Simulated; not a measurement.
Input and command of a calculation (plane waves; scalar-relativistic PAW potentials unless the input names others):

```yaml
crystal:
  lattice:
    - [0.0, 2.5578981844, 2.5578981844]
    - [2.5578981844, 0.0, 2.5578981844]
    - [2.5578981844, 2.5578981844, 0.0]
  atoms:
    - { symbol: Zr, position: [-0.004948284, -0.004948284, -0.004948284] }
    - { symbol: O, position: [0.2641070477, 0.2641070477, 0.2641070477] }
    - { symbol: O, position: [0.7641070477, 0.7641070477, 0.7641070477] }
basis:
  ecutwfc: 420
kpoints:
  mp_grid: { grid: [8, 8, 8] }
hamiltonian:
  xc: pbe
scf:
  occupations: { method: gaussian, width: 0.05 }
  convergence: { dr2_threshold: 1.0e-14 }
  max_iter: 100
output:
  forces: true
  eigenvalues: true
  stress: true
```

```bash
dft run input.yaml --threads 2 --pin off --max-ram 5120MiB --backend cpu --events-out ev --progress --plain --runs-dir out
```

Abridged log:
```
Basis set: ecut = 420 eV, 645 PW (Γ), exchange–correlation on 50×50×50 points (8 copies of the dense FFT grid, shifted against one another)
Bands: 16, of which v1, the nominal top of the filled ones, is band 12 counted from 1 (11 counted from 0)
Symmetry: 6 space group operations
k-points: 65 of 512 (time reversal used)
SCF iter   1: F=—  HF=-5323.750674 eV  |F-HF|=—  |Δ(HF+E_count)|=         —  Δρ=2.36e-3  dr2=8.07e-4  ethr=1.77e-3  ⟨swp⟩=5.7  Hψ=4781  notcnv=0
SCF iter   2: F=—  HF=-5323.750844 eV  |F-HF|=—  |Δ(HF+E_count)|=   1.69e-4  Δρ=1.31e-3  dr2=3.38e-4  ethr=3.36e-6  ⟨swp⟩=2.0  Hψ=2347  notcnv=0
SCF iter   3: F=—  HF=-5323.750855 eV  |F-HF|=—  |Δ(HF+E_count)|=   1.15e-5  Δρ=7.34e-4  dr2=5.83e-5  ethr=1.41e-6  ⟨swp⟩=2.0  Hψ=1472  notcnv=0
SCF iter   4: F=—  HF=-5323.750975 eV  |F-HF|=—  |Δ(HF+E_count)|=   1.20e-4  Δρ=2.93e-4  dr2=9.07e-6  ethr=2.43e-7  ⟨swp⟩=2.0  Hψ=1440  notcnv=0
SCF iter   5: F=—  HF=-5323.750988 eV  |F-HF|=—  |Δ(HF+E_count)|=   1.33e-5  Δρ=1.15e-4  dr2=3.01e-6  ethr=3.78e-8  ⟨swp⟩=2.0  Hψ=1722  notcnv=0
SCF iter   6: F=—  HF=-5323.750989 eV  |F-HF|=—  |Δ(HF+E_count)|=   1.27e-6  Δρ=2.65e-5  dr2=9.03e-8  ethr=1.26e-8  ⟨swp⟩=2.0  Hψ=1365  notcnv=0
SCF iter   7: F=—  HF=-5323.750990 eV  |F-HF|=—  |Δ(HF+E_count)|=   3.02e-7  Δρ=4.84e-6  dr2=4.11e-9  ethr=3.76e-10  ⟨swp⟩=2.0  Hψ=1820  notcnv=0
SCF iter   8: F=—  HF=-5323.750990 eV  |F-HF|=—  |Δ(HF+E_count)|=   1.58e-9  Δρ=1.46e-6  dr2=2.71e-10  ethr=1.71e-11  ⟨swp⟩=2.0  Hψ=1807  notcnv=0
SCF iter   9: F=—  HF=-5323.750990 eV  |F-HF|=—  |Δ(HF+E_count)|=  3.82e-10  Δρ=3.74e-7  dr2=1.76e-11  ethr=1.13e-12  ⟨swp⟩=2.4  Hψ=1701  notcnv=0
SCF iter  10: F=—  HF=-5323.750990 eV  |F-HF|=—  |Δ(HF+E_count)|=  2.46e-11  Δρ=4.95e-8  dr2=3.56e-13  ethr=7.35e-14 (applied; sched 1.00e-12)  ⟨swp⟩=2.1  Hψ=1713  notcnv=0
SCF iter  11: F=—  HF=-5323.750990 eV  |F-HF|=—  |Δ(HF+E_count)|=  9.09e-13  Δρ=1.09e-8  dr2=3.31e-14  ethr=1.48e-15 (applied; sched 1.00e-12)  ⟨swp⟩=2.3  Hψ=1709  notcnv=0
SCF iter  12: F=—  HF=-5323.750990 eV  |F-HF|=—  |Δ(HF+E_count)|=  9.09e-13  Δρ=1.14e-8  dr2=3.96e-14  ethr=1.00e-12  ⟨swp⟩=4.0  Hψ=3204  notcnv=0
SCF iter  13: F=-5323.750990 eV  HF=-5323.750990 eV  |F-HF|=1.82e-12  |Δ(HF+E_count)|=  9.09e-13  Δρ=4.21e-9  dr2=5.48e-15  ethr=1.00e-12  ⟨swp⟩=1.9  Hψ=2976  notcnv=0
SCF 1 converged in 13 iterations: F = -5323.750990 eV  dr2 = 5.48e-15
SCF converged after 13 iterations
Free energy (F): -5323.750990 eV
Harris-Foulkes:  -5323.750990 eV  (|F-HF|=1.82e-12)
Internal energy: -5323.750990 eV  (E = F + TS)
E sigma→0 (E₀):  -5323.750990 eV
Fermi energy:    13.732770 eV
--- Forces (eV/Å), atoms counted from 1 ---
  atom   1  Zr     0.53840131     0.53840131     0.53840131
  atom   2  O     -0.08477578    -0.08477578    -0.08477578
  atom   3  O     -0.45362589    -0.45362589    -0.45362589
--- Stress (GPa, compression-positive) ---
        2.948103       1.407527       1.407527
        1.407527       2.948103       1.407527
        1.407527       1.407527       2.948103
  P = ⅓ Tr σ = 2.9481 GPa (29.481 kbar)
```

One setting here is needlessly strict: a threshold far tighter than needed (scf.convergence.dr2_threshold: not typed → 1e-14). It leaves the result as it was and can only cost iterations: the run converged in 13 SCF iterations (reference: 6) with an energy at zero smearing within 0.01 meV/atom of the reference's, pressure 2.95 GPa, largest force 0.933 eV/Å, gap on the mesh 3.61 eV. A reference run from the same start on usual settings converged with pressure 2.95 GPa, largest force 0.933 eV/Å, gap on the mesh 3.61 eV.

The run took 2.3 s on 2 threads of Arm Neoverse V2 (shared host), peak memory 0.33 GiB.